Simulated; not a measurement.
**Ti: LDA, GGA and meta-GGA on one cell**

Aim: hold the geometry of Ti and change the functional (LDA, PBEsol, r²SCAN), with LAPW and PAW, to see how pressure and electronic structure move. Some runs scale the volume too.

Computed with an electronic-structure code (DFT, scalar-relativistic, functionals as named in each step, unless a step's input says otherwise).

## (1) Starting point

It takes space group P6_3/mmc (No. 194, hexagonal). The conventional cell has a = 2.950 Å, b = 2.950 Å, c = 4.686 Å, α = 90.00°, β = 90.00°, γ = 120.00°. Ti (site symmetry -6m2) is surrounded by 12 Ti at 2.90 to 2.95 Å.

Structure file:

```cif
data_structure
_symmetry_space_group_name_H-M 'P6_3/mmc'
_symmetry_Int_Tables_number 194
_cell_length_a 2.9500
_cell_length_b 2.9500
_cell_length_c 4.6860
_cell_angle_alpha 90.000
_cell_angle_beta 90.000
_cell_angle_gamma 120.000
_cell_volume 35.32
loop_
_atom_site_label
_atom_site_type_symbol
_atom_site_symmetry_multiplicity
_atom_site_Wyckoff_symbol
_atom_site_fract_x
_atom_site_fract_y
_atom_site_fract_z
_atom_site_occupancy
Ti1 Ti 2 c 0.33333 0.66667 0.25000 1
```

The file gives the conventional cell by its symmetry; the runs use the cell typed in the input.

Atoms are numbered in the order of the input: Ti1, Ti2.

## (2) LDA, LAPW

File input.yaml:

```yaml
crystal:
  lattice:
    - [2.9499978604, 0.0, 0.0]
    - [-1.4749989302, 2.5547730882, 0.0]
    - [0.0, 0.0, 4.686]
  atoms:
    - { symbol: Ti, position: [0.3333333333, 0.6666666667, 0.25] }
    - { symbol: Ti, position: [0.6666666667, 0.3333333333, 0.75] }
kpoints:
  mp_grid: { grid: [14, 14, 8] }
  band_path:
    path:
      - [0.0, 0.0, 0.0]
      - [0.5, 0.0, 0.0]
      - [0.3333333333, 0.3333333333, 0.0]
      - [0.0, 0.0, 0.0]
      - [0.0, 0.0, 0.5]
      - [0.5, 0.0, 0.5]
      - [0.3333333333, 0.3333333333, 0.5]
      - [0.0, 0.0, 0.5]
      - [0.5, 0.0, 0.5]
    npoints: 5
scf:
  occupations: { method: fermi_dirac, width: 0.05 }
hamiltonian:
  xc: lda
  pseudopotentials: { kind: all_electron, lapw: { basis_error: 0.00025 } }
output:
  forces: true
  stress: true
  eigenvalues: true
```

Output, cut to the lines that bear on the results:

```text
LAPW: plane waves up to 8.165 Å⁻¹, error target 2.5e-4 eV per atom; small_component_spin mean_spin; Ti in spheres of 1.448 Å, 12 of its electrons in bands, Dirac shells []
[...]
Pseudopotentials: kind: all_electron
Pseudopotential: Ti, LAPW, valence charge 12, Koelling and Harmon's equation, gaussian nucleus
Functional definition: SPW92
[...]
Crystal: 2 atoms, lattice volume = 35.316 Å³
Basis set: ecut = 253.97095702157375 eV, 313 PW (Γ), exchange–correlation at level 2
Bands: 16, of which v1, the nominal top of the filled ones, is band 12 counted from 1 (11 counted from 0)
Symmetry: 24 space group operations
Space group: P63/mmc (ITA 194), of the structure as read, at distance tolerance 3.3e-5 Å
k-points: 120 of 1568
[...]
SCF iter   1: F=—  HF=-46368.393899 eV  |F-HF|=—  |Δ(HF+E_count)|=         —  Δρ=2.42e-2  dr2=1.55e-1  ethr=6.41e-4  ⟨swp⟩=2.7  Hψ=13716  notcnv=0
[...]
the basis was enlarged: its passes take 690.5 KiB over the memory plan, 1 of 1 planned eigensolver slots
[...]
SCF iter   6: F=-46368.034694 eV  HF=-46368.034694 eV  |F-HF|=2.22e-8  |Δ(HF+E_count)|=   1.05e-6  Δρ=5.45e-6  dr2=8.31e-9  ethr=5.74e-9  ⟨swp⟩=2.8  Hψ=6310  notcnv=0
[...]
NSCF: frozen V_eff on 41 k-points
SCF converged after 6 iterations
Free energy (F): -46368.034694 eV
[...]
E sigma→0 (E₀):  -46368.025881 eV
Entropy (-TS):   -0.017625 eV (-8.813 meV/atom)
Fermi energy:    13.212923 eV
[...]
--- Forces (eV/Å), atoms counted from 1 ---
  atom   1  Ti    -0.00000000    -0.00000000     0.00000000
  atom   2  Ti     0.00000000     0.00000000     0.00000000
[...]
--- Stress (GPa, compression-positive) ---
       -9.701204      -0.000000       0.000000
       -0.000000      -9.701204       0.000000
        0.000000       0.000000     -10.326959
  P = ⅓ Tr σ = -9.9098 GPa (-99.098 kbar)
--- Band table (eV; the first three rows and the last of 120) ---
  k-point 0: bands = ["-43.0440", "-42.9099", "-19.9446", "-19.3142", "-19.3142", "-19.2529", "-19.2162", "-19.2162", "7.1342", "10.5773", "13.9591", "13.9591", "14.0160", "14.0570", "14.4415", "14.4415"]
[...]
```

Wall time 18 s (1 thread, shared host).

Read from it: pressure -9.91 GPa; no gap.

## (3) LDA, PAW

input.yaml, as its differences from that of step 2:

```diff
@@ -26,3 +26,3 @@
   xc: lda
-  pseudopotentials: { kind: all_electron, lapw: { basis_error: 0.00025 } }
+  pseudopotentials: { kind: paw }
 output:
@@ -31 +31,2 @@
   eigenvalues: true
+  efg: { contact_densities: true }
```

Output, cut to the lines that bear on the results:

```text
[...]
Pseudopotentials: kind: paw
Pseudopotential: Ti, paw, valence charge 12, recommended cutoff 420 eV (normal)
[... 1 set-up line as earlier in the session ...]
[...]
Crystal: 2 atoms, lattice volume = 35.316 Å³
Basis set: ecut = 420 eV, 687 PW (Γ)
Bands: 16, of which v1, the nominal top of the filled ones, is band 12 counted from 1 (11 counted from 0)
[... 2 set-up lines as earlier in the session ...]
k-points: 120 of 1568
[...]
SCF iter   1: F=—  HF=-4900.509448 eV  |F-HF|=—  |Δ(HF+E_count)|=         —  Δρ=6.69e-3  dr2=6.79e-3  ethr=1.77e-3  ⟨swp⟩=4.1  Hψ=7828  notcnv=0
[...]
SCF iter   6: F=-4900.507798 eV  HF=-4900.507798 eV  |F-HF|=5.37e-11  |Δ(HF+E_count)|=   1.86e-8  Δρ=7.32e-7  dr2=1.25e-10  ethr=4.45e-11  ⟨swp⟩=1.9  Hψ=5837  notcnv=0
[...]
NSCF: frozen V_eff on 41 k-points
SCF converged after 6 iterations
[...]
  atom   1  Ti     0.00000000    -0.00000000     0.00000000
  atom   2  Ti     0.00000000     0.00000000     0.00000000
[...]
--- Stress (GPa, compression-positive) ---
       -9.709892       0.000000       0.000000
        0.000000      -9.709892       0.000000
        0.000000       0.000000     -10.332708
  P = ⅓ Tr σ = -9.9175 GPa (-99.175 kbar)
--- PAW observables at the nuclei: V_zz in 10²¹ V/m², potentials from the cell's mean, atoms counted from 1 ---
  atom   1  Ti V_zz =    +1.876470   η = 0.0000   by run symmetry: allowed
            electrostatic potential = -2530.712668 V   contact ρ = 56425.945066 e/Å³
  atom   2  Ti V_zz =    +1.876470   η = 0.0000   by run symmetry: allowed
            electrostatic potential = -2530.712668 V   contact ρ = 56425.945066 e/Å³
--- Band table (eV; the first three rows and the last of 120) ---
  k-point 0: bands = ["-43.4648", "-43.3309", "-20.3619", "-19.7310", "-19.7310", "-19.6714", "-19.6332", "-19.6332", "6.7242", "10.1690", "13.5492", "13.5492", "13.6043", "13.6462", "14.0313", "14.0313"]
[...]
```

Run time: 4.3 s. Hardware: 1 thread, shared host.

This run gives: pressure -9.92 GPa; no gap; Vzz Ti1 1.88 (η = 0.00) (10²¹ V/m²).

## (4) PBEsol, LAPW

input.yaml, as its differences from that of step 3:

```diff
@@ -25,4 +25,4 @@
 hamiltonian:
-  xc: lda
-  pseudopotentials: { kind: paw }
+  xc: pbesol
+  pseudopotentials: { kind: all_electron, lapw: { basis_error: 0.00025 } }
 output:
@@ -31,2 +31 @@
   eigenvalues: true
-  efg: { contact_densities: true }
```

Output, cut to the lines that bear on the results:

```text
LAPW: plane waves up to 8.164 Å⁻¹, error target 2.5e-4 eV per atom; small_component_spin mean_spin; Ti in spheres of 1.448 Å, 12 of its electrons in bands, Dirac shells []
[...]
[... 2 set-up lines as earlier in the session ...]
Functional definition: PBEsol
[...]
Crystal: 2 atoms, lattice volume = 35.316 Å³
Basis set: ecut = 253.95996239273978 eV, 313 PW (Γ), exchange–correlation at level 2
Bands: 16, of which v1, the nominal top of the filled ones, is band 12 counted from 1 (11 counted from 0)
[... 2 set-up lines as earlier in the session ...]
k-points: 120 of 1568
[...]
SCF iter   1: F=—  HF=-46415.533044 eV  |F-HF|=—  |Δ(HF+E_count)|=         —  Δρ=2.59e-2  dr2=1.75e-1  ethr=7.23e-4  ⟨swp⟩=2.7  Hψ=13668  notcnv=0
[...]
SCF iter   7: F=-46415.117670 eV  HF=-46415.117670 eV  |F-HF|=2.04e-10  |Δ(HF+E_count)|=   3.14e-8  Δρ=4.72e-7  dr2=5.73e-11  ethr=5.68e-11  ⟨swp⟩=3.0  Hψ=6611  notcnv=0
[...]
NSCF: frozen V_eff on 41 k-points
SCF converged after 7 iterations
Free energy (F): -46415.117670 eV
[...]
E sigma→0 (E₀):  -46415.109320 eV
Entropy (-TS):   -0.016700 eV (-8.350 meV/atom)
Fermi energy:    13.401817 eV
[...]
--- Forces (eV/Å), atoms counted from 1 ---
  atom   1  Ti     0.00000000    -0.00000000     0.00000000
  atom   2  Ti     0.00000000     0.00000000     0.00000000
[...]
--- Stress (GPa, compression-positive) ---
       -5.703754      -0.000000       0.000000
       -0.000000      -5.703754       0.000000
        0.000000       0.000000      -6.240452
  P = ⅓ Tr σ = -5.8827 GPa (-58.827 kbar)
--- Band table (eV; the first three rows and the last of 120) ---
  k-point 0: bands = ["-43.2106", "-43.0803", "-19.9015", "-19.2802", "-19.2802", "-19.2205", "-19.1839", "-19.1839", "7.2470", "10.7489", "14.1048", "14.1735", "14.1735", "14.2679", "14.6585", "14.6585"]
[...]
```

It took 21 s on 1 thread, shared host.

Read from it: pressure -5.88 GPa; no gap.

## (5) PBEsol, PAW

input.yaml, as its differences from that of step 4:

```diff
@@ -26,3 +26,3 @@
   xc: pbesol
-  pseudopotentials: { kind: all_electron, lapw: { basis_error: 0.00025 } }
+  pseudopotentials: { kind: paw }
 output:
@@ -31 +31,2 @@
   eigenvalues: true
+  efg: { contact_densities: true }
```

Output, cut to the lines that bear on the results:

```text
[...]
[... 3 set-up lines as earlier in the session ...]
[...]
Crystal: 2 atoms, lattice volume = 35.316 Å³
Basis set: ecut = 420 eV, 687 PW (Γ), exchange–correlation on 40×40×64 points (8 copies of the dense FFT grid, shifted against one another)
Bands: 16, of which v1, the nominal top of the filled ones, is band 12 counted from 1 (11 counted from 0)
[... 2 set-up lines as earlier in the session ...]
k-points: 120 of 1568
[...]
SCF iter   1: F=—  HF=-4947.772210 eV  |F-HF|=—  |Δ(HF+E_count)|=         —  Δρ=8.27e-3  dr2=1.84e-2  ethr=1.77e-3  ⟨swp⟩=4.1  Hψ=7793  notcnv=0
[...]
  atom   1  Ti     0.00000000    -0.00000000     0.00000000
  atom   2  Ti     0.00000000     0.00000000     0.00000000
[...]
--- Stress (GPa, compression-positive) ---
       -5.694174      -0.000000       0.000000
       -0.000000      -5.694174       0.000000
        0.000000       0.000000      -6.232174
  P = ⅓ Tr σ = -5.8735 GPa (-58.735 kbar)
--- PAW observables at the nuclei: V_zz in 10²¹ V/m², potentials from the cell's mean, atoms counted from 1 ---
  atom   1  Ti V_zz =    +1.845579   η = 0.0000   by run symmetry: allowed
            electrostatic potential = -2530.660109 V   contact ρ = 56645.126307 e/Å³
  atom   2  Ti V_zz =    +1.845579   η = 0.0000   by run symmetry: allowed
            electrostatic potential = -2530.660109 V   contact ρ = 56645.126307 e/Å³
--- Band table (eV; the first three rows and the last of 120) ---
  k-point 0: bands = ["-43.6170", "-43.4868", "-20.3079", "-19.6850", "-19.6850", "-19.6266", "-19.5886", "-19.5886", "6.8404", "10.3427", "13.6973", "13.7672", "13.7672", "13.8609", "14.2524", "14.2524"]
[...]
```

It took 5 s on 1 thread, shared host.

Result: pressure -5.87 GPa; no gap; Vzz Ti1 1.85 (η = 0.00) (10²¹ V/m²).

## (6) PBEsol, LAPW, volume × 0.96

File input.yaml:

```yaml
crystal:
  lattice:
    - [2.910128137, 0.0, 0.0]
    - [-1.4550640685, 2.5202448949, 0.0]
    - [0.0, 0.0, 4.6226679121]
  atoms:
    - { symbol: Ti, position: [0.3333333333, 0.6666666667, 0.25] }
    - { symbol: Ti, position: [0.6666666667, 0.3333333333, 0.75] }
kpoints:
  mp_grid: { grid: [14, 14, 8] }
scf:
  occupations: { method: fermi_dirac, width: 0.05 }
hamiltonian:
  xc: pbesol
  pseudopotentials: { kind: all_electron, lapw: { basis_error: 0.00025 } }
output:
  forces: true
  stress: true
  eigenvalues: true
```

Output, cut to the lines that bear on the results:

```text
LAPW: plane waves up to 8.280 Å⁻¹, error target 2.5e-4 eV per atom; small_component_spin mean_spin; Ti in spheres of 1.429 Å, 12 of its electrons in bands, Dirac shells []
[...]
[... 3 set-up lines as earlier in the session ...]
[...]
Crystal: 2 atoms, lattice volume = 33.904 Å³
Basis set: ecut = 261.21843237217143 eV, 313 PW (Γ), exchange–correlation at level 2
Bands: 16, of which v1, the nominal top of the filled ones, is band 12 counted from 1 (11 counted from 0)
[... 1 set-up line as earlier in the session ...]
Space group: P63/mmc (ITA 194), of the structure as read, at distance tolerance 3.2e-5 Å
k-points: 120 of 1568
[...]
SCF iter   1: F=—  HF=-46415.554573 eV  |F-HF|=—  |Δ(HF+E_count)|=         —  Δρ=2.66e-2  dr2=1.73e-1  ethr=7.13e-4  ⟨swp⟩=2.7  Hψ=13680  notcnv=0
[...]
SCF iter   7: F=-46415.151077 eV  HF=-46415.151077 eV  |F-HF|=2.26e-10  |Δ(HF+E_count)|=   3.43e-8  Δρ=5.15e-7  dr2=7.34e-11  ethr=6.49e-11  ⟨swp⟩=3.0  Hψ=6597  notcnv=0
[...]
SCF converged after 7 iterations
Free energy (F): -46415.151077 eV
[...]
E sigma→0 (E₀):  -46415.143086 eV
Entropy (-TS):   -0.015982 eV (-7.991 meV/atom)
Fermi energy:    14.062529 eV
[...]
--- Forces (eV/Å), atoms counted from 1 ---
  atom   1  Ti     0.00000000    -0.00000000    -0.00000000
  atom   2  Ti     0.00000000     0.00000000     0.00000000
[...]
--- Stress (GPa, compression-positive) ---
       -1.399495       0.000000       0.000000
        0.000000      -1.399495       0.000000
        0.000000       0.000000      -1.870523
  P = ⅓ Tr σ = -1.5565 GPa (-15.565 kbar)
--- Band table (eV; the first three rows and the last of 120) ---
  k-point 0: bands = ["-42.4786", "-42.3246", "-19.2185", "-18.5146", "-18.5146", "-18.4413", "-18.4057", "-18.4057", "7.8188", "11.3111", "14.8570", "14.8570", "14.8743", "14.9604", "15.3726", "15.3726"]
[...]
```

It took 20 s on 1 thread, shared host.

Read from it: pressure -1.56 GPa; no gap.

## (7) PBEsol, PAW, volume × 0.96

input.yaml, as its differences from that of step 6:

```diff
@@ -14,3 +14,3 @@
   xc: pbesol
-  pseudopotentials: { kind: all_electron, lapw: { basis_error: 0.00025 } }
+  pseudopotentials: { kind: paw }
 output:
@@ -19 +19,2 @@
   eigenvalues: true
+  efg: { contact_densities: true }
```

Output, cut to the lines that bear on the results:

```text
[...]
[... 3 set-up lines as earlier in the session ...]
[...]
Crystal: 2 atoms, lattice volume = 33.904 Å³
Basis set: ecut = 420 eV, 663 PW (Γ), exchange–correlation on 40×40×64 points (8 copies of the dense FFT grid, shifted against one another)
Bands: 16, of which v1, the nominal top of the filled ones, is band 12 counted from 1 (11 counted from 0)
[... 2 set-up lines as earlier in the session ...]
k-points: 120 of 1568
[...]
SCF iter   1: F=—  HF=-4947.805482 eV  |F-HF|=—  |Δ(HF+E_count)|=         —  Δρ=8.38e-3  dr2=1.81e-2  ethr=1.77e-3  ⟨swp⟩=4.1  Hψ=7872  notcnv=0
[...]
  atom   1  Ti     0.00000000    -0.00000000    -0.00000000
  atom   2  Ti     0.00000000     0.00000000     0.00000000
[...]
--- Stress (GPa, compression-positive) ---
       -1.393788      -0.000000       0.000000
       -0.000000      -1.393788       0.000000
        0.000000       0.000000      -1.864305
  P = ⅓ Tr σ = -1.5506 GPa (-15.506 kbar)
--- PAW observables at the nuclei: V_zz in 10²¹ V/m², potentials from the cell's mean, atoms counted from 1 ---
  atom   1  Ti V_zz =    +2.032564   η = 0.0000   by run symmetry: allowed
            electrostatic potential = -2531.457107 V   contact ρ = 56645.776141 e/Å³
  atom   2  Ti V_zz =    +2.032564   η = 0.0000   by run symmetry: allowed
            electrostatic potential = -2531.457107 V   contact ρ = 56645.776141 e/Å³
--- Band table (eV; the first three rows and the last of 120) ---
  k-point 0: bands = ["-42.9027", "-42.7489", "-19.6425", "-18.9371", "-18.9371", "-18.8651", "-18.8282", "-18.8282", "7.3945", "10.8873", "14.4328", "14.4328", "14.4489", "14.5355", "14.9486", "14.9486"]
[...]
```

Wall time 3.8 s (1 thread, shared host).

Result: pressure -1.55 GPa; no gap; Vzz Ti1 2.03 (η = 0.00) (10²¹ V/m²).

## (8) r²SCAN, LAPW

File input.yaml:

```yaml
crystal:
  lattice:
    - [2.9499978604, 0.0, 0.0]
    - [-1.4749989302, 2.5547730882, 0.0]
    - [0.0, 0.0, 4.686]
  atoms:
    - { symbol: Ti, position: [0.3333333333, 0.6666666667, 0.25] }
    - { symbol: Ti, position: [0.6666666667, 0.3333333333, 0.75] }
kpoints:
  mp_grid: { grid: [14, 14, 8] }
  band_path:
    path:
      - [0.0, 0.0, 0.0]
      - [0.5, 0.0, 0.0]
      - [0.3333333333, 0.3333333333, 0.0]
      - [0.0, 0.0, 0.0]
      - [0.0, 0.0, 0.5]
      - [0.5, 0.0, 0.5]
      - [0.3333333333, 0.3333333333, 0.5]
      - [0.0, 0.0, 0.5]
      - [0.5, 0.0, 0.5]
    npoints: 5
scf:
  occupations: { method: fermi_dirac, width: 0.05 }
hamiltonian:
  xc: r2scan
  pseudopotentials: { kind: all_electron, lapw: { basis_error: 0.00025 } }
output:
  forces: true
  stress: true
  eigenvalues: true
```

Output, cut to the lines that bear on the results:

```text
LAPW: plane waves up to 8.171 Å⁻¹, error target 2.5e-4 eV per atom; small_component_spin mean_spin; Ti in spheres of 1.448 Å, 12 of its electrons in bands, Dirac shells []
[...]
[... 2 set-up lines as earlier in the session ...]
Functional definition: r2SCAN
[...]
Crystal: 2 atoms, lattice volume = 35.316 Å³
Basis set: ecut = 254.3683565116677 eV, 313 PW (Γ), exchange–correlation at level 3
Bands: 16, of which v1, the nominal top of the filled ones, is band 12 counted from 1 (11 counted from 0)
[... 2 set-up lines as earlier in the session ...]
k-points: 120 of 1568
[...]
SCF iter   1: F=—  HF=-46477.597735 eV  |F-HF|=—  |Δ(HF+E_count)|=         —  Δρ=2.86e-2  dr2=2.09e-1  dr2_τ=1.20e-1  ethr=8.66e-4  ⟨swp⟩=2.6  Hψ=13620  notcnv=0
[...]
NSCF: frozen V_eff on 41 k-points
SCF converged after 6 iterations
Free energy (F): -46477.248973 eV
[...]
E sigma→0 (E₀):  -46477.241963 eV
Entropy (-TS):   -0.014020 eV (-7.010 meV/atom)
Fermi energy:    13.567196 eV
[...]
--- Forces (eV/Å), atoms counted from 1 ---
  atom   1  Ti    -0.00000000    -0.00000000     0.00000000
  atom   2  Ti     0.00000000     0.00000000     0.00000000
[...]
--- Stress (GPa, compression-positive) ---
       -2.059157      -0.000000       0.000000
       -0.000000      -2.059157       0.000000
        0.000000       0.000000      -2.770180
  P = ⅓ Tr σ = -2.2962 GPa (-22.962 kbar)
--- Band table (eV; the first three rows and the last of 120) ---
  k-point 0: bands = ["-45.7389", "-45.6078", "-21.2587", "-20.6298", "-20.6298", "-20.5675", "-20.5340", "-20.5340", "6.9548", "10.7406", "14.0507", "14.4197", "14.4197", "14.4977", "14.9301", "14.9301"]
[...]
```

Wall time 25 s (1 thread, shared host).

Result: pressure -2.30 GPa; no gap.

## (9) r²SCAN, PAW

input.yaml, as its differences from that of step 8:

```diff
@@ -26,3 +26,3 @@
   xc: r2scan
-  pseudopotentials: { kind: all_electron, lapw: { basis_error: 0.00025 } }
+  pseudopotentials: { kind: paw }
 output:
@@ -31 +31,2 @@
   eigenvalues: true
+  efg: { contact_densities: true }
```

Output, cut to the lines that bear on the results:

```text
[...]
[... 1 set-up line as earlier in the session ...]
Pseudopotential: Ti, paw, valence charge 12, recommended cutoff 500 eV (meta_gga)
[... 1 set-up line as earlier in the session ...]
[...]
Crystal: 2 atoms, lattice volume = 35.316 Å³
Basis set: ecut = 500 eV, 929 PW (Γ), exchange–correlation on 96×96×144 points (64 copies of the dense FFT grid, shifted against one another)
Bands: 16, of which v1, the nominal top of the filled ones, is band 12 counted from 1 (11 counted from 0)
[... 2 set-up lines as earlier in the session ...]
k-points: 120 of 1568
[...]
SCF iter   1: F=—  HF=-5008.703181 eV  |F-HF|=—  |Δ(HF+E_count)|=         —  Δρ=1.68e-2  dr2=8.87e-2  dr2_τ=1.48e-2  ethr=1.77e-3  ⟨swp⟩=4.1  Hψ=7966  notcnv=0
[...]
  atom   1  Ti     0.00000000    -0.00000000     0.00000000
  atom   2  Ti     0.00000000     0.00000000     0.00000000
[...]
--- Stress (GPa, compression-positive) ---
       -2.065830       0.000000       0.000000
        0.000000      -2.065830       0.000000
        0.000000       0.000000      -2.779588
  P = ⅓ Tr σ = -2.3037 GPa (-23.037 kbar)
--- PAW observables at the nuclei: V_zz in 10²¹ V/m², potentials from the cell's mean, atoms counted from 1 ---
  atom   1  Ti V_zz =    +1.822087   η = 0.0000   by run symmetry: allowed
            electrostatic potential = -2530.139451 V   contact ρ = 56728.351107 e/Å³
  atom   2  Ti V_zz =    +1.822087   η = 0.0000   by run symmetry: allowed
            electrostatic potential = -2530.139451 V   contact ρ = 56728.351107 e/Å³
--- Band table (eV; the first three rows and the last of 120) ---
  k-point 0: bands = ["-46.1353", "-46.0030", "-21.6605", "-21.0294", "-21.0294", "-20.9677", "-20.9334", "-20.9334", "6.5472", "10.3316", "13.6466", "14.0108", "14.0108", "14.0884", "14.5217", "14.5217"]
[...]
```

Wall time 10 s (1 thread, shared host).

Read from it: pressure -2.30 GPa; no gap; Vzz Ti1 1.82 (η = 0.00) (10²¹ V/m²).

## (10) Comparison

```
                        run  pressure (GPa)  Vzz Ti1 (10²¹ V/m²)  SCF cycles, all passes
                  LDA, LAPW           -9.91                    –                       6
                   LDA, PAW           -9.92                 1.88                       6
               PBEsol, LAPW           -5.88                    –                       7
                PBEsol, PAW           -5.87                 1.85                       6
PBEsol, LAPW, volume × 0.96           -1.56                    –                       7
 PBEsol, PAW, volume × 0.96           -1.55                 2.03                       6
               r²SCAN, LAPW           -2.30                    –                       6
                r²SCAN, PAW           -2.30                 1.82                       6
```

## (11) Outcome

| quantity | value |
| --- | --- |
| pressure, LDA (LAPW) | -9.91 GPa |
| pressure, PBEsol (LAPW) | -5.88 GPa |
| pressure, r²SCAN (LAPW) | -2.30 GPa |
| pressure, PBEsol, LAPW, volume × 0.96 | -1.56 GPa |

**Reading.** LAPW pressures run LDA (-9.9 GPa) < PBEsol (-5.9 GPa) < r²SCAN (-2.3 GPa); a lower pressure means a smaller equilibrium volume. A straight line through the two PBEsol volumes puts zero pressure near 16.70 Å³/atom. Over the pairs set side by side here (LDA, PBEsol, PBEsol, r²SCAN), PAW stays within 0.01 GPa of LAPW.
